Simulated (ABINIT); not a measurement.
# In2Pt (Damiaoite) (Fm-3m) in ABINIT: a series of runs, part 2 of 2

ABINIT 10.8.3 (patched build).

**6. Single point, PBE**

Contents of run.abi:

```
# Pseudopotentials
pp_dirpath "./"
pseudos "Pt.upf, In.upf"

# Structure
acell 8.5038196331 8.5038196331 8.5038196331
rprim
     0.0000000000     0.7071067812     0.7071067812
     0.7071067812     0.0000000000     0.7071067812
     0.7071067812     0.7071067812     0.0000000000
ntypat 2
znucl 78 49
natom 3
typat 1 2 2
xred
     0.0000000000     0.0000000000     0.0000000000
     0.7500000000     0.7500000000     0.7500000000
     0.2500000000     0.2500000000     0.2500000000

# Plane-wave basis
ecut 1142.878222 eV

# k points
kptopt 1
ngkpt 7 7 7
nshiftk 1
shiftk 0.0 0.0 0.0

# Exchange and correlation
ixc 11

# Bands and occupations
nband 27
occopt 3
tsmear 0.05 eV

# SCF cycle
nstep 100
tolvrs 1.0e-10

# Output
iomode 3
prtwf 0
prtden 0
prteig 0
prtebands 0
```

Potentials or basis: PseudoDojo NC SR PBE v0.5 standard.

On the command line:

```sh
> abinit run.abi > log 2>&1
```

run.abo:

```text
.Version 10.8.3 of ABINIT
 Symmetries : space group Fm -3 m (#225); Bravais cF (face-center cubic)
================================================================================
 Values of the parameters that define the memory need of the present run
     intxc =       0    ionmov =       0      iscf =       7    lmnmax =       8
     lnmax =       8     mgfft =      50  mpssoang =       4    mqgrid =    3001
     natom =       3  nloc_mem =       1    nspden =       1   nspinor =       1
    nsppol =       1      nsym =      48    n1xccc =    2501    ntypat =       2
    occopt =       3   xclevel =       2
       mpw =        5709          nfft =      125000          nkpt =          20
================================================================================
================================================================================

--------------------------------------------------------------------------------
------------- Echo of variables that govern the present computation ------------
--------------------------------------------------------------------------------
 -outvars: echo values of preprocessed input variables --------
            acell      8.5038196331E+00  8.5038196331E+00  8.5038196331E+00 Bohr
              amu      1.95080000E+02  1.14820000E+02
             ecut      4.20000000E+01 Hartree
              ixc          11
         kptrlatt        7    0    0      0    7    0      0    0    7
          kptrlen      5.95267374E+01
            natom           3
            nband          27
            ngfft          50      50      50
             nkpt          20
            nstep         100
             nsym          48
           ntypat           2
           occopt           3
           prtden           0
        prtebands           0
           prteig           0
            prtwf           0
            rprim      0.0000000000E+00  7.0710678120E-01  7.0710678120E-01
                       7.0710678120E-01  0.0000000000E+00  7.0710678120E-01
                       7.0710678120E-01  7.0710678120E-01  0.0000000000E+00
          spgroup         225
           tolvrs      1.00000000E-10
           tsmear      1.83746611E-03 Hartree
            typat      1  2  2
[... 143 lines left out ...]
 cartesian forces (eV/Angstrom) at end:
    1     -0.00000000000000     0.00000000000000    -0.00000000000000
    2      0.00000000000000     0.00000000000000     0.00000000000000
    3     -0.00000000000000    -0.00000000000000     0.00000000000000
 frms,max,avg= 2.3089800E-28 4.3174856E-28   0.000E+00  0.000E+00  0.000E+00 e/A
 length scales=  8.503819633100  8.503819633100  8.503819633100 bohr
              =  4.500027552413  4.500027552413  4.500027552413 angstroms
 Fermi (or HOMO) energy (hartree) =   0.33387   Average Vxc (hartree)=  -0.42505
 Eigenvalues (hartree) for nkpt=  20  k points:
 kpt#   1, nband= 27, wtk=  0.00292, kpt=  0.0000  0.0000  0.0000 (reduced coord)
  -3.28456   -1.60044   -1.60044   -1.60044   -0.21054   -0.21054   -0.20365   -0.20365
  -0.20365   -0.19181   -0.19181   -0.19181   -0.18326   -0.18326   -0.03176    0.17802
   0.17802    0.17802    0.22842    0.22842    0.37264    0.49801    0.49801    0.49801
   0.50927    0.50927    0.50927
      occupation numbers for kpt#   1
   2.00000    2.00000    2.00000    2.00000    2.00000    2.00000    2.00000    2.00000
   2.00000    2.00000    2.00000    2.00000    2.00000    2.00000    2.00000    2.00000
   2.00000    2.00000    2.00000    2.00000    0.00000    0.00000    0.00000    0.00000
   0.00000    0.00000    0.00000
 prteigrs : prtvol=0 or 1, do not print more k-points.

--- !EnergyTerms
iteration_state     : {dtset: 1, }
comment             : Components of total free energy in Hartree
kinetic             :  1.21223904806183E+02
hartree             :  5.80083161719133E+01
xc                  : -6.39625618745374E+01
Ewald energy        : -1.72711021939974E+02
psp_core            :  7.81100125089230E+00
local_psp           : -1.92211645049197E+02
non_local_psp       : -2.17036053627721E+01
internal            : -2.63545611997492E+02
'-kT*entropy'       : -4.76473680006737E-04
total_energy        : -2.63546088471172E+02
total_energy_eV     : -7.17145440700654E+03
band_energy         : -1.70130794008732E+01
...

 Cartesian components of stress tensor (hartree/bohr^3)
  sigma(1 1)= -1.92905640E-04  sigma(3 2)=  0.00000000E+00
  sigma(2 2)= -1.92905640E-04  sigma(3 1)=  0.00000000E+00
  sigma(3 3)= -1.92905640E-04  sigma(2 1)=  0.00000000E+00

-Cartesian components of stress tensor (GPa)         [Pressure=  5.6755E+00 GPa]
- sigma(1 1)= -5.67547988E+00  sigma(3 2)=  0.00000000E+00
- sigma(2 2)= -5.67547988E+00  sigma(3 1)=  0.00000000E+00
- sigma(3 3)= -5.67547988E+00  sigma(2 1)=  0.00000000E+00

== END DATASET(S) ==============================================================
================================================================================

 -outvars: echo values of variables after computation  --------
            acell      8.5038196331E+00  8.5038196331E+00  8.5038196331E+00 Bohr
           etotal     -2.6354608847E+02
            fcart     -9.3290808265E-31  4.1980863719E-30 -8.3961727438E-30
                       1.8658161653E-30  7.0064923216E-46  0.0000000000E+00
                      -9.3290808265E-31 -4.1980863719E-30  8.3961727438E-30
            rprim      0.0000000000E+00  7.0710678120E-01  7.0710678120E-01
                       7.0710678120E-01  0.0000000000E+00  7.0710678120E-01
                       7.0710678120E-01  7.0710678120E-01  0.0000000000E+00
           strten     -1.9290564007E-04 -1.9290564007E-04 -1.9290564007E-04
                       0.0000000000E+00  0.0000000000E+00  0.0000000000E+00
           xangst      0.0000000000E+00  0.0000000000E+00  0.0000000000E+00
                       4.7729999968E+00  4.7729999968E+00  4.7729999968E+00
                       1.5909999989E+00  1.5909999989E+00  1.5909999989E+00
             xred      0.0000000000E+00  0.0000000000E+00  0.0000000000E+00
                       7.5000000000E-01  7.5000000000E-01  7.5000000000E-01
                       2.5000000000E-01  2.5000000000E-01  2.5000000000E-01
 Calculation completed.
```

Hardware: 1 thread of Arm Neoverse V1, shared host.

What came out:

```
Free energy                                           : -7171.4544 eV
Pressure                                              : 5.7 GPa
Band gap on the k mesh                                : none (metal or under the smearing width)
Valence electrons inside the program's atomic spheres : Pt 14.59; In 9.90
```

The run has no spin-orbit coupling, so splittings on Pt are missing.

**7. Summary**

| potentials or basis | cutoff (eV) | smearing | fine-grid cutoff | gap on the mesh (eV) | pressure (GPa) |
| --- | --- | --- | --- | --- | --- |
| JTH PAW PBE v2.0 | 599 | cold-b (ABINIT) 0.2 eV | 1197.3 eV | none | 5.4 |
| JTH PAW PBE v2.0 | 599 | methfessel-paxton 0.2 eV | 1197.3 eV | none | 5.4 |
| PseudoDojo NC SR PBE v0.4.1 standard | 1143 | fermi-dirac 0.05 eV | - | none | 5.7 |
| PseudoDojo NC SR PBE v0.4 stringent | 1143 | fermi-dirac 0.05 eV | - | none | 5.6 |
| PseudoDojo NC SR PBE v0.5 standard | 1143 | fermi-dirac 0.05 eV | - | none | 5.7 |

Alike in all rows: task single point; level PBE; no spin polarisation; cell as given; k mesh 7 × 7 × 7.

Total energies depend on the potentials used, so only differences within one code and one set of settings carry meaning.
